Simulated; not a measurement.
## Al$_{2}$Ru: a faulty run and its cure

The input below was meant for crystalline Al$_{2}$Ru, with r2SCAN, plane waves and PAW.

```yaml
crystal:
  lattice:
    - [0.0, 3.9898374997, 4.3915250777]
    - [2.3524746913, 0.0, 4.3915250777]
    - [2.3524746913, 3.9898374997, 0.0]
  atoms:
    - { symbol: Al, position: [0.07906103, 0.42093897, 0.07906103] }
    - { symbol: Al, position: [0.42093897, 0.07906103, 0.42093897] }
    - { symbol: Al, position: [0.17093897, 0.82906103, 0.17093897] }
    - { symbol: Al, position: [0.82906103, 0.17093897, 0.82906103] }
    - { symbol: Ru, position: [0.75, 0.75, 0.75] }
    - { symbol: Ru, position: [0.5, 0.5, 0.5] }
basis:
  ecutwfc: 500
kpoints:
  mp_grid: { grid: [10, 10, 10] }
hamiltonian:
  xc: r2scan
  functional: pbe
scf:
  occupations: { method: gaussian, width: 0.01 }
output:
  forces: true
  stress: true
  eigenvalues: true
```

Command:

```bash
dft run input.yaml --threads 1 --pin off --max-ram 2560MiB --backend cpu --events-out ev --progress --plain --runs-dir out
```

Output, shortened:

```text
Error: YAML parse error: error: line 19 column 3: unknown field `functional`, expected one of xc, dispersion, noncollinear_xc, pseudopotentials, hubbard, deformation_potential_offset, integrals
  --> <input>:19:3
   |
17 | hamiltonian:
18 |   xc: r2scan
19 |   functional: pbe
   |   ^ unknown field `functional`, expected one of xc, dispersion, noncollinear_xc, pseudopotentials, hubbard, deformation_potential_offset, integrals
20 | scf:
21 |   occupations: { method: gaussian, width: 0.01 }
   |
```

**Question.** Why did this happen?

**Answer.** The fault is a key that the program doesn't know. The parser takes only the keys that it knows. The cure is the key removed, its setting being given under the right name.

The change to the input:

```diff
 hamiltonian:
-  functional: pbe
```

The mended run converges, with a pressure of 0.04 GPa, a largest force of 0.002 eV/Å, a gap on the mesh of 0.17 eV.

The mended run took 81 s on 1 thread of Oxide Virtual Turin-like Processor (Zen 5) (shared host), peak memory 0.94 GiB.